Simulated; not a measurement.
Crystal: CuO (Tenorite).

```
Cu O
1.0
     2.34185   -1.71130    0.00000
     2.34185    1.71130    0.00000
    -0.85003    0.00000    5.05787
Cu O
2 2
Direct
  0.50000 0.00000 0.50000
  0.00000 0.50000 0.00000
  0.41840 0.58160 0.75000
  0.58160 0.41840 0.25000
```

Base run:

```yaml
Program: an electronic-structure code
Functional: PBEsol
Potentials_or_basis: built-in PAW
Cutoff: "420 eV (not typed: the program's choice for these potentials)"
k_mesh: 10 × 10 × 5
Occupations: fermi-dirac, width 0.05 eV
Spin: no spin polarisation
Hubbard_terms: Cu d U = 5 eV
```

Its results: band gap on the k mesh none (metal or under the smearing width); pressure -0.3 GPa; largest force 0.237 eV/Å.

Task: After a change of settings the same cell gave: band gap on the k mesh none (metal or under the smearing width); pressure -1.9 GPa; largest force 0.312 eV/Å. Which change was it?
A. hubbard terms from Cu d U = 5 eV to Cu d U = 6 eV
B. hubbard terms from Cu d U = 5 eV to Cu d U = 2 eV
C. hubbard terms from Cu d U = 5 eV to none; hubbard projectors from ortho-atomic (the default) to none

Result: B.

Caveats: the run has no spin polarisation; U without spin polarisation on a metal has little footing; the PAW data sets come from PBE, with cores solved anew for the run's functional, which leaves a small shift of forces and pressure.

Wall time of the runs with 4 atoms in the input: PBEsol band structure, 4.7 s; PBEsol+U band structure (7 runs), 5.9 to 6.8 s each. They ran on 2 threads of Intel Xeon 6975P-C (Granite Rapids). Each time covers all that its run computed. The hosts were shared, and the program was a development build.
